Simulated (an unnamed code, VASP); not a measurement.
# SiC (Moissanite 3C): VASP beside the unnamed code

One calculation is typed for both programs; each brings its own data sets. How far apart do they land? The cell is taken from a series of runs on this material, whose earlier steps may have relaxed, scaled, displaced or heated it; both programs get it as it stands.

Calculated with the unnamed code; plane waves, with VASP 6.6.1 beside it; LDA.

## (1) The structure

Symmetry: Imm2, No. 44, orthorhombic system. Conventional cell: a = 2.969 Å, b = 3.055 Å, c = 4.377 Å, α = 90.00°, β = 90.00°, γ = 90.00°. Nearest to C lie 4 Si at 1.85 to 1.87 Å. Nearest to Si lie 4 C at 1.85 to 1.87 Å. Farther neighbours are not listed.

## (2) the unnamed code: zone-centre phonons, LDA

The unnamed code runs on its PAW soft_1 files.

Second derivatives magnify differences that forces hide, and they need a tight electronic threshold.

File input.yaml:

```yaml
crystal:
  lattice:
    - [-0.0304692801, 2.1300673854, 2.1883339317]
    - [2.1300673854, -0.0304692801, 2.1883339317]
    - [2.0995981053, 2.0995981053, 0.0]
  atoms:
    - { symbol: C, position: [0.7484584058, 0.7484584058, 0.7515415942] }
    - { symbol: Si, position: [0.0015415942, 0.0015415942, -0.0015415942] }
kpoints:
  mp_grid: { grid: [12, 12, 12] }
hamiltonian:
  xc: lda
  pseudopotentials: { kind: paw, paw: { folder: soft_1 }, xc_functional: pbe }
scf:
  occupations: { method: fixed }
output:
  eigenvalues: true
phonons:
  method: dfpt
```

Launch:

```
dft run input.yaml --threads 4 --pin off --max-ram 10240MiB --backend cpu --events-out ev --progress --plain --runs-dir out
```

Numbers of over 12 decimals in the logs are rounded to 6 here.

What it wrote:

```text
zone centre: on kpoints.mp_grid the ground state, and the responses unless they are solved on pairs of k-points, stand on 476 of the mesh's 1728 k-points, reduced under 2 symmetry operations, with k and −k counted as one. Each operation leaves every solved displacement unchanged or reverses it
Engine: dft, aarch64-unknown-linux-gnu
Pseudopotentials: kind: paw
Pseudopotential: C, paw, valence charge 4, recommended cutoff 420 eV (normal), soft_1/C.paw
Pseudopotential: Si, paw, valence charge 4, recommended cutoff 420 eV (normal), soft_1/Si.paw
Functional definition: SPW92
  exchange = slater_x
  correlation = pw_c
Crystal: 2 atoms, lattice volume = 19.854 Å³
Basis set: ecut = 420 eV, 387 PW (Γ), exchange–correlation on 48×48×48 points (8 copies of the dense FFT grid, shifted against one another)
Bands: 8, of which v1, the nominal top of the filled ones, is band 4 counted from 1 (3 counted from 0)
Symmetry: 4 space group operations
k-points: 476 of 1728 (irreducible under 2 space group operations, time reversal used)
Non-local potential: C, projectors of the file, l = 0: 2, l = 1: 2, l = 2: 1
Non-local potential: Si, projectors of the file, l = 0: 2, l = 1: 2, l = 2: 1
PAW form: soft (Blöchl's): semilocal exchange-correlation on the pseudo side does not see the compensation charge
PAW frozen core: C, regenerated for the run's functional, and the local potential with it (the file was generated under x = pbe(κ = 0.804, μ = 0.219515), c = pbe(β = 0.066725))
PAW frozen core: Si, regenerated for the run's functional, and the local potential with it (the file was generated under x = pbe(κ = 0.804, μ = 0.219515), c = pbe(β = 0.066725))
PAW one-centre angular grid: C, 110 points (default); XC on 64 Gauss nodes
PAW one-centre angular grid: Si, 110 points (default); XC on 64 Gauss nodes
Initial density: superposition of atomic densities (chi_scale 0.1, normalization cell, long waves kept (reshape's long-wave potential 0.00 eV rms))
Initial wavefunctions: pseudopotential atomic-orbital guess
Functional: x = slater, c = lda
SCF iter   1: F=—  HF=-853.836178 eV  |F-HF|=—  |Δ(HF+E_count)|=         —  Δρ=1.46e-1  dr2=5.04e0  ethr=3.10e-3  ⟨swp⟩=4.5  Hψ=26536  notcnv=0  defer=510
preconditioner: auto → none  [insulator: Δε(μ)=3.131 eV  Ē_g=15.075 eV  n_scr=0 (ndim 8)  ℏωp=23.6 eV  f_vac=0.000  ε∞_Penn≈3.4]
SCF iter   2: F=—  HF=-852.279385 eV  |F-HF|=—  |Δ(HF+E_count)|=    1.56e0  Δρ=5.04e-2  dr2=3.21e-1  ethr=3.10e-3  ⟨swp⟩=3.0  Hψ=12194  notcnv=0  defer=927
SCF iter   3: F=—  HF=-852.185079 eV  |F-HF|=—  |Δ(HF+E_count)|=   9.43e-2  Δρ=1.90e-2  dr2=3.71e-2  ethr=3.10e-3  ⟨swp⟩=2.3  Hψ=7083  notcnv=0  defer=924
SCF iter   4: F=—  HF=-852.176470 eV  |F-HF|=—  |Δ(HF+E_count)|=   8.61e-3  Δρ=1.47e-3  dr2=2.07e-4  ethr=4.64e-4  ⟨swp⟩=2.0  Hψ=4779  notcnv=0  defer=947
SCF iter   5: F=—  HF=-852.176533 eV  |F-HF|=—  |Δ(HF+E_count)|=   6.29e-5  Δρ=1.63e-4  dr2=1.73e-6  ethr=2.59e-6  ⟨swp⟩=2.4  Hψ=6086  notcnv=0  defer=949
SCF iter   6: F=—  HF=-852.176534 eV  |F-HF|=—  |Δ(HF+E_count)|=   1.13e-6  Δρ=2.91e-5  dr2=1.07e-7  ethr=2.16e-8  ⟨swp⟩=2.3  Hψ=5732  notcnv=0  defer=211
SCF iter   7: F=—  HF=-852.176534 eV  |F-HF|=—  |Δ(HF+E_count)|=   1.47e-7  Δρ=4.35e-6  dr2=1.66e-9  ethr=1.34e-9  ⟨swp⟩=2.4  Hψ=5394  notcnv=0  defer=9
SCF iter   8: F=-852.176534 eV  HF=-852.176534 eV  |F-HF|=5.12e-12  |Δ(HF+E_count)|=  4.01e-10  Δρ=6.89e-7  dr2=2.89e-11  ethr=1.25e-12  ⟨swp⟩=7.8  Hψ=25015  notcnv=0
SCF 1 converged in 8 iterations: F = -852.176534 eV  dr2 = 2.89e-11
  greatest PAW one-centre occupation: 0.644 electrons in one spin orbital (limit 2), on the C atom at site 0 (counted from 0), in its partial waves of l = 0
DFPT response loops at Γ: preconditioner auto → none (the input reference at scf.mixing.eps_inf says where Resta's filter doesn't serve); β = 0.50; Broyden in place of MSR1
SCF converged after 8 iterations
Free energy (F): -852.176534 eV
Harris-Foulkes:  -852.176534 eV  (|F-HF|=5.12e-12)
Internal energy: -852.176534 eV  (E = F + TS)
E sigma→0 (E₀):  -852.176534 eV
Fermi energy:    10.012904 eV
--- Per-component energies (eV) ---
  E_band       = 30.423525
  E_kinetic    = 135.488169
  E_local      = -94.427145  (includes V_loc(G=0)·N_el)
  E_nonlocal   = 47.645178
  E_hartree    = 31.111952
  E_xc         = -105.606717
  E_vxc        = -109.625984  (∫ρ·V_xc dr)
  E_paw        = -577.767065  (= ΣΔE_a)
  E_vpaw       = -10.880637  (= ΣTr[D̂ρ^β])
  E_aug_tail   = 0.000047  (compensation charges beyond the density's cutoff)
  E_ewald      = -288.768116
  E_core_change = 0.147163  (= ΣΔE_core)
  E_smearing   = -0.000000  (= −TS)
  E_closure    = -0.000000  (closes the sum)
  Σ components = -852.176534   (vs F -852.176534, Δ=0.00e0)
--- Band table (eV; the first three rows and the last of 476) ---
  k-point 0: bands = ["-5.8775", "9.6417", "9.6810", "10.0129", "16.3020", "16.9196", "17.5248", "17.5723"]
  k-point 1: bands = ["-5.7336", "9.1405", "9.5925", "9.6949", "16.3863", "17.1206", "17.6123", "17.8751"]
  k-point 2: bands = ["-5.3057", "7.5363", "9.3732", "9.3749", "16.2220", "17.5463", "17.7940", "18.7179"]
  k-point 475: bands = ["-0.7303", "1.5885", "6.4315", "6.9796", "11.1907", "14.4875", "24.1345", "24.1700"]
--- Phonons (Γ-DFPT): 4 representative perturbations + reference, on 476 of 1728 k-points (Σ response iterations 12) ---
  k mesh reduced under 2 symmetry operations, with k and −k counted as one. Each operation leaves every solved displacement unchanged or reverses it
  ASR residual: 5.640e-5 → 0.000e0 eV/Å²; symmetrization residual: 4.280e-7 eV/Å²
  ASR residual per site (eV/Å²): 2.22e-5 5.64e-5
  Γ frequencies (cm⁻¹): 0.00 0.00 0.00 799.96 821.47 826.88
  non-analytic LO–TO correction: not included (Born effective charges unavailable; polar crystals: no LO–TO splitting at Γ)
```

It took 7.3 s on 4 threads of Arm Neoverse V2, shared host; peak memory 0.47 GiB.

Reading the cycles: dr2 is the Hartree energy of the density residual (eV), the measure of convergence; HF is the Harris–Foulkes estimate of the energy, which meets the free energy F at convergence.

[end of part 1 of 2]

[Lines on the potential files, build, host, timing and source positions are cut from VASP's logs without a mark.]

[Logs are printed without paths, hosts, clocks, repeated set-up lines and the standing remarks that a program may print on its own settings, such as how far it seeks lower states.]

[Hosts, paths, dates, database ids (printed as entryN), source tags and the programs' standing remarks are cut or masked in the printed files.]

[VASP runs that did not converge can be left out without a line of their own.]
